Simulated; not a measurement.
# LiMg (P-6m2) in the unnamed code: convergence with ecutfock ratio

Aim: find how far ecutfock ratio must go before the results for LiMg settle, at HSE06. This setting moves, with any that are tied to it; all else stays.

Program: the unnamed code. These are calculated values, not measurements. Logs are shortened: lines on timing, memory, paths and dates and some standing lists are left out, and cuts for length are marked.

## 1. Starting point

The structure is hexagonal, space group P-6m2 (No. 187). Conventional cell: a = 3.108 Å, b = 3.108 Å, c = 5.025 Å, α = 90.00°, β = 90.00°, γ = 120.00°. Mg (site symmetry -6m2) has 6 Li at 3.09 Å and 6 Mg at 3.11 Å as nearest neighbours. Li (site symmetry -6m2) is surrounded by 6 Mg at 3.09 Å and 6 Li at 3.11 Å.

The cell comes from a database or a generator and needn't be the stable form of this composition.

## 2. With ecutfock ratio 1

The input, input.yaml:

```yaml
crystal:
  lattice:
    - [3.1084975175, 0.0, 0.0]
    - [-1.5542487587, 2.6920378177, 0.0]
    - [0.0, 0.0, 5.02546768]
  atoms:
    - { symbol: Mg, position: [0.6666666667, 0.3333333333, 0.5] }
    - { symbol: Li, position: [0.0, 0.0, 0.0] }
hamiltonian:
  xc: hse06
  pseudopotentials: { kind: paw }
kpoints:
  mp_grid: { grid: [5, 5, 3] }
scf:
  occupations: { method: gaussian, width: 0.05 }
  exx: { ecutfock_ratio: 1 }
output:
  forces: true
  stress: true
  eigenvalues: true
```

Potentials or basis: unnamed-code PAW.

Started as:

```console
dft run input.yaml --threads 2 --pin off --max-ram 5632MiB --backend cpu --events-out ev --progress --plain --runs-dir out
```

Run time: 5 s. Hardware: 2 threads of Arm Neoverse V2, shared host; peak memory 0.45 GiB.

Results:

| Item | Value |
| --- | --- |
| Free energy | -2128.6428 eV |
| Pressure | 0.6 GPa |
| Band gap on the k mesh | none (metal or under the smearing width) |

## 3. With ecutfock ratio 2

input.yaml: that of step 2 with these lines changed.

```diff
@@ -15,3 +15,3 @@
   occupations: { method: gaussian, width: 0.05 }
-  exx: { ecutfock_ratio: 1 }
+  exx: { ecutfock_ratio: 2 }
 output:
```

Potentials or basis: unnamed-code PAW.

Started as:

```console
dft run input.yaml --threads 2 --pin off --max-ram 5632MiB --backend cpu --events-out ev --progress --plain --runs-dir out
```

It took 5.9 s on 2 threads of Arm Neoverse V2, shared host; peak memory 0.5 GiB.

Results:

```yaml
Free_energy: -2128.6802 eV
Pressure: 0.6 GPa
Band_gap_on_the_k_mesh: none (metal or under the smearing width)
```

## 4. With ecutfock ratio 3

input.yaml: that of step 3 with these lines changed.

```diff
@@ -15,3 +15,3 @@
   occupations: { method: gaussian, width: 0.05 }
-  exx: { ecutfock_ratio: 2 }
+  exx: { ecutfock_ratio: 3 }
 output:
```

Started as:

```console
dft run input.yaml --threads 2 --pin off --max-ram 5632MiB --backend cpu --events-out ev --progress --plain --runs-dir out
```

Run time: 6.9 s. Hardware: 2 threads of Arm Neoverse V2, shared host; peak memory 0.56 GiB.

The run converged. Its results:

| Quantity | Value |
| --- | --- |
| Free energy | -2128.6804 eV |
| Pressure | 0.6 GPa |
| Band gap on the k mesh | none (metal or under the smearing width) |

## 5. With ecutfock ratio 4

input.yaml: that of step 4 with these lines changed.

```diff
@@ -15,3 +15,3 @@
   occupations: { method: gaussian, width: 0.05 }
-  exx: { ecutfock_ratio: 3 }
+  exx: { ecutfock_ratio: 4 }
 output:
```

Potentials or basis: unnamed-code PAW.

Started as:

```console
dft run input.yaml --threads 2 --pin off --max-ram 5632MiB --backend cpu --events-out ev --progress --plain --runs-dir out
```

What it wrote:

```text
Warning: output.stress: scf.convergence.dr2_threshold = 1e-7 eV (the SCF's general default) is looser than the 2e-10 eV advised for a printed stress (1e-10 eV for each atom of the cell: 2). What an SCF threshold leaves in a stress goes as its square root, and in the free energy as the threshold itself, and one threshold admits the most on a small cell: of the crystals measured, under no hybrid functional and no lock of the moments, on runs that ended without the residual-converged pass, on stresses that held no estimate of that error, the worst erred by over 100 MPa in a component at 1e-7 eV an atom and by under 5 at 1e-10. Set scf.convergence.dr2_threshold to 2e-10 eV or tighter. The threshold is an SCF's pass mark: one that does not reach it within its budget of iterations ends unconverged, or closes short of it on a stop that the run arms, and scf.convergence.dr2_threshold's page says what that costs each kind of run
Warning: output.stress: scf.exx.energy_threshold = 1e-6 eV is looser than the 2e-8 eV advised for a stress under a hybrid functional (1e-8 eV for each atom of the cell: 2). Every SCF of the exchange loop can meet its threshold on dr2 while the loop round them stops early: no threshold on dr2 bounds what that leaves in the stress. Set scf.exx.energy_threshold to 2e-8 eV or tighter. The threshold is the loop's pass mark: a loop that does not reach it within its budget of cycles ends unconverged, and scf.exx.energy_threshold's page has the law
Warning: RAYON_NUM_THREADS=2 ignored (pool sized by the plan → 2); use --threads N
Engine: dft, aarch64-unknown-linux-gnu
Pseudopotentials: kind: paw
Pseudopotential: Mg, paw, valence charge 10, recommended cutoff 420 eV (normal), Mg.paw
Pseudopotential: Li, paw, valence charge 3, recommended cutoff 420 eV (normal), Li.paw
Functional definition: HSE06
  parameter a = 0.25
  parameter omega = 0.11/bohr
  exchange = pbe_x - a*pbe_x_sr(omega) + a*exact_x_sr(omega)
  correlation = pbe_c
Crystal: 2 atoms, lattice volume = 42.054 Å³
Basis set: ecut = 420 eV, 833 PW (Γ), exchange–correlation on 48×48×72 points (8 copies of the dense FFT grid, shifted against one another)
Bands: 11, of which v1, the nominal top of the filled ones, is band 7 counted from 1 (6 counted from 0)
Symmetry: 12 space group operations
Space group: P-6m2 (ITA 187), of the structure as read, at distance tolerance 3.5e-5 Å
k-points: 10 of 75 (time reversal used)
Non-local potential: Mg, projectors of the file, l = 0: 3, l = 1: 2, l = 2: 1
Non-local potential: Li, projectors of the file, l = 0: 3, l = 1: 2, l = 2: 1
PAW form: soft (Blöchl's): semilocal exchange-correlation on the pseudo side does not see the compensation charge
PAW frozen core: Mg, regenerated for the run's functional, and the local potential with it (the file was generated under x = pbe(κ = 0.804, μ = 0.2195149727645171), c = pbe(β = 0.06672455060314922))
PAW one-centre angular grid: Mg, 110 points (default); XC on 96 Gauss nodes
PAW one-centre angular grid: Li, 110 points (default); XC on 96 Gauss nodes
Initial density: superposition of atomic densities (neutral atoms: chi_scale 0, normalization atom), corrected by the library's trained network
Initial wavefunctions: pseudopotential atomic-orbital guess
Functional: x = pbe(κ = 0.804, μ = 0.2195149727645171), c = pbe(β = 0.06672455060314922), warm-up for x = pbe(κ = 0.804, μ = 0.2195149727645171) + 0.25 (exact − pbe) at short range (hse, ω = 0.20786987370883472 Å⁻¹), c = pbe(β = 0.06672455060314922); HSE06 as pw.x's `hse` composes it (authors' and Libxc's form: `xc: wpbeh`)
SCF iter   1: F=—  HF=-2128.376136 eV  |F-HF|=—  |Δ(HF+E_count)|=         —  Δρ=2.67e-3  dr2=6.52e-3  ethr=1.77e-3  ⟨swp⟩=11.3  Hψ=628  notcnv=0
preconditioner: auto → none  [insulator: Δε(μ)=0.089 eV  Ē_g=7.322 eV  σ=0.050 eV  W_gap=0.62  n_scr=2 (ndim 8)  ℏωp=9.9 eV  f_vac=0.000  D(μ)=4.06/eV (n_scr^D=42)]
SCF iter   2: F=—  HF=-2128.375684 eV  |F-HF|=—  |Δ(HF+E_count)|=   4.52e-4  Δρ=1.43e-3  dr2=2.64e-3  ethr=5.01e-5  ⟨swp⟩=3.4  Hψ=251  notcnv=0  defer=4
SCF iter   3: F=—  HF=-2128.375435 eV  |F-HF|=—  |Δ(HF+E_count)|=   2.49e-4  Δρ=8.60e-4  dr2=6.52e-4  ethr=2.03e-5  ⟨swp⟩=2.9  Hψ=206  notcnv=0
SCF iter   4: F=—  HF=-2128.375385 eV  |F-HF|=—  |Δ(HF+E_count)|=   4.97e-5  Δρ=3.52e-4  dr2=1.03e-4  ethr=5.01e-6  ⟨swp⟩=2.0  Hψ=180  notcnv=0
iter 5 solved again at ethr=2.58e-8 eV; its pass at ethr=7.91e-7 eV (dr2=3.35e-6 eV) is discarded
SCF iter   5: F=—  HF=-2128.375380 eV  |F-HF|=—  |Δ(HF+E_count)|=   5.07e-6  Δρ=7.37e-5  dr2=3.23e-6  ethr=2.58e-8  ⟨swp⟩=2.9  Hψ=367  notcnv=0
SCF iter   6: F=—  HF=-2128.375380 eV  |F-HF|=—  |Δ(HF+E_count)|=   2.97e-7  Δρ=1.46e-5  dr2=1.25e-7  ethr=2.49e-8  ⟨swp⟩=2.0  Hψ=177  notcnv=0
SCF iter   7: F=—  HF=-2128.375380 eV  |F-HF|=—  |Δ(HF+E_count)|=   2.44e-8  Δρ=2.41e-6  dr2=1.80e-9  ethr=9.59e-10  ⟨swp⟩=3.9  Hψ=238  notcnv=0
SCF iter   8: F=-2128.375380 eV  HF=-2128.375380 eV  |F-HF|=5.00e-12  |Δ(HF+E_count)|=  2.72e-10  Δρ=7.67e-7  dr2=8.75e-11  ethr=1.38e-11  ⟨swp⟩=3.1  Hψ=198  notcnv=0
SCF 1 converged in 8 iterations: F = -2128.375380 eV  dr2 = 8.75e-11
Initial density: handed on by an earlier stage of this run
Initial wavefunctions: those handed on with the density
Functional: x = pbe(κ = 0.804, μ = 0.2195149727645171) + 0.25 (exact − pbe) at short range (hse, ω = 0.20786987370883472 Å⁻¹), c = pbe(β = 0.06672455060314922); HSE06 as pw.x's `hse` composes it (authors' and Libxc's form: `xc: wpbeh`)
Exchange kernel: α = 0.2500, screened, ω = 0.2079 Å⁻¹, Wigner–Seitz truncation, v(0) = 1027.3106 eV·Å³, q-mesh 5×5×3, nearest image of the exchange supercell L = 15.08 Å, pair-density grid 18×18×36, without the augmentation charges, whose exchange is taken in its separable form by FFT convolution over the k-point mesh, smooth part of the exact exchange by density-matrix convolution
Frozen-core exchange: fock
iter 1 solved again at ethr=1.71e-5 eV; its pass at ethr=1.00e-1 eV (dr2=2.23e-3 eV) is discarded
SCF iter   1: F=—  HF=-2128.681242 eV  |F-HF|=—  |Δ(HF+E_count)|=         —  Δρ=3.18e-3  dr2=2.43e-3  ethr=1.71e-5  ⟨swp⟩=4.4  Hψ=580  notcnv=0
preconditioner: auto → none  [insulator: Δε(μ)=0.105 eV  Ē_g=8.179 eV  σ=0.050 eV  W_gap=0.62  n_scr=2 (ndim 8)  ℏωp=9.9 eV  f_vac=0.000  D(μ)=3.49/eV (n_scr^D=36)]
SCF iter   2: F=—  HF=-2128.680638 eV  |F-HF|=—  |Δ(HF+E_count)|=   6.04e-4  Δρ=1.24e-3  dr2=2.80e-4  ethr=1.70e-5  ⟨swp⟩=3.0  Hψ=235  notcnv=0
SCF iter   3: F=—  HF=-2128.680454 eV  |F-HF|=—  |Δ(HF+E_count)|=   1.84e-4  Δρ=1.97e-4  dr2=2.43e-5  ethr=2.11e-6  ⟨swp⟩=3.0  Hψ=231  notcnv=0
SCF iter   4: F=—  HF=-2128.680446 eV  |F-HF|=—  |Δ(HF+E_count)|=   7.94e-6  Δρ=7.49e-5  dr2=5.55e-6  ethr=1.81e-7  ⟨swp⟩=3.0  Hψ=198  notcnv=0
SCF iter   5: F=-2128.680445 eV  HF=-2128.680444 eV  |F-HF|=5.48e-7  |Δ(HF+E_count)|=   1.90e-6  Δρ=1.27e-5  dr2=1.28e-7  ethr=4.07e-8  ⟨swp⟩=2.8  Hψ=205  notcnv=0  defer=2
SCF 2 stopped early in 5 iterations: F = -2128.680445 eV  dr2 = 1.28e-7
hybrid outer 1: dexx = +1.372e-3 eV, tail = 1.55e-5 eV
Exchange kernel: α = 0.2500, screened, ω = 0.2079 Å⁻¹, Wigner–Seitz truncation, v(0) = 1027.3106 eV·Å³, q-mesh 5×5×3, nearest image of the exchange supercell L = 15.08 Å, pair-density grid 18×18×36, without the augmentation charges, whose exchange is taken in its separable form by FFT convolution over the k-point mesh, smooth part of the exact exchange by density-matrix convolution
Frozen-core exchange: fock
SCF iter   1: F=—  HF=-2128.680367 eV  |F-HF|=—  |Δ(HF+E_count)|=         —  Δρ=2.03e-5  dr2=1.13e-7  ethr=5.95e-7  ⟨swp⟩=4.3  Hψ=279  notcnv=0
preconditioner: auto → none  [insulator: Δε(μ)=0.096 eV  Ē_g=8.176 eV  σ=0.050 eV  W_gap=0.61  n_scr=2 (ndim 8)  ℏωp=9.9 eV  f_vac=0.000  D(μ)=3.54/eV (n_scr^D=36)]
SCF iter   2: F=—  HF=-2128.680367 eV  |F-HF|=—  |Δ(HF+E_count)|=   6.32e-8  Δρ=6.70e-6  dr2=2.12e-8  ethr=8.26e-10  ⟨swp⟩=4.0  Hψ=281  notcnv=0
SCF iter   3: F=-2128.680367 eV  HF=-2128.680367 eV  |F-HF|=4.63e-10  |Δ(HF+E_count)|=   1.38e-9  Δρ=1.85e-6  dr2=1.60e-9  ethr=1.42e-10  ⟨swp⟩=3.1  Hψ=243  notcnv=0
SCF 3 converged in 3 iterations: F = -2128.680367 eV  dr2 = 1.60e-9
  Residual-converged pass: ⟨swp⟩=2.5  Hψ=183  notcnv=0  max |occ|·‖R‖ = 2.1e-6 eV (tolerance 2.4e-6 eV)  dr2=1.60e-9  dr2_onsite=1.60e-10  max |Δocc| = 4.0e-12
hybrid outer 2: dexx = +6.863e-8 eV, tail = 9.26e-9 eV, Δε = 1.26e-3 eV (about 6.18e-5 eV left of the loop's levels)
hybrid SCF converged: 2 outer / 8 inner (+8 warm-up), last move |dexx| = 6.86e-8 eV, tail = 9.26e-9 eV
Stability not checked: this state was not tested for a lower state beside it, because the functional holds exact exchange (a hybrid, or Hartree-Fock), whose exchange loop this test does not read (fock_operator; see scf.lower_state_search)
Free energy (F): -2128.680367 eV
Frozen-core exchange: fock
Harris-Foulkes:  -2128.680367 eV  (|F-HF|=4.63e-10)
Internal energy: -2128.675943 eV  (E = F + TS)
E sigma→0 (E₀):  -2128.678155 eV
Entropy (-TS):   -0.004424 eV (-2.212 meV/atom)
Fermi energy:    3.444054 eV
--- Per-component energies (eV) ---
  E_band       = -501.669865
  E_kinetic    = 96.382384
  E_local      = -1925.534499  (includes V_loc(G=0)·N_el)
  E_nonlocal   = 61.717212
  E_hartree    = 698.972600
  E_xc         = -31.878990
  E_vxc        = -40.532003  (∫ρ·V_xc dr)
  E_exx        = -61.969993  (= α·E_x^exact, valence–valence)
  E_paw        = -257.991103  (= ΣΔE_a)
  E_vpaw       = 32.291218  (= ΣTr[D̂ρ^β])
  E_aug_tail   = 0.000014  (compensation charges beyond the density's cutoff)
  E_ewald      = -708.338688
  E_core_change = -0.034881  (= ΣΔE_core)
  E_smearing   = -0.004424  (= −TS)
  E_closure    = 0.000000  (closes the sum)
  Σ components = -2128.680367   (vs F -2128.680367, Δ=0.00e0)
--- Forces (eV/Å), atoms counted from 1 ---
  atom   1  Mg     0.00000000    -0.00000000     0.00000000
  atom   2  Li    -0.00000000     0.00000000     0.00000000
  max |Σ_I F_I| component: 2.31e-18 eV/Å
--- Stress (GPa, compression-positive) ---
        1.890403       0.000000       0.000000
        0.000000       1.890403       0.000000
        0.000000       0.000000      -1.854298
  P = ⅓ Tr σ = 0.6422 GPa (6.422 kbar)
--- Band table (eV; the first three rows and the last of 10) ---
  k-point 0: bands = ["-77.8020", "-46.5296", "-42.7037", "-42.6576", "-42.6576", "-3.1325", "2.7018", "4.9070", "15.9091", "15.9091", "17.7771"]
  k-point 1: bands = ["-77.8020", "-46.5296", "-42.7038", "-42.6576", "-42.6576", "-2.6874", "0.5086", "8.3206", "13.8889", "16.4761", "16.4761"]
  k-point 2: bands = ["-77.8010", "-46.5259", "-42.7021", "-42.6686", "-42.6602", "-2.2263", "3.5978", "5.4398", "10.8867", "13.7397", "15.2041"]
  k-point 9: bands = ["-77.7988", "-46.5181", "-42.6988", "-42.6856", "-42.6720", "3.2697", "3.7812", "5.7327", "6.6272", "8.5461", "10.3080"]
```

Run time: 6.7 s. Hardware: 2 threads of Arm Neoverse V2, shared host; peak memory 0.55 GiB.

What came out:

| Quantity | Value |
| --- | --- |
| Free energy | -2128.6804 eV |
| Pressure | 0.6 GPa |
| Band gap on the k mesh | none (metal or under the smearing width) |

## 6. Result

```
ecutfock ratio  energy less the tightest run, at zero smearing (meV/atom)  SCF cycles  CPU time (s)  peak memory (GiB)
             1                                                      18.77          16           9.1               0.45
             2                                                       0.07          16            11                0.5
             3                                                       0.00          16            13               0.56
             4                                                       0.00          16            13               0.55
```

Against the tightest run, the energy stays within 1 meV/atom from 2 on. The tightest run that finished is the yardstick and may itself not be fully converged.

Caveats: all runs use coarse meshes; the PAW data sets come from PBE, with cores solved anew for the run's functional, which leaves a small shift of forces and pressure; the thresholds are loose for stress.
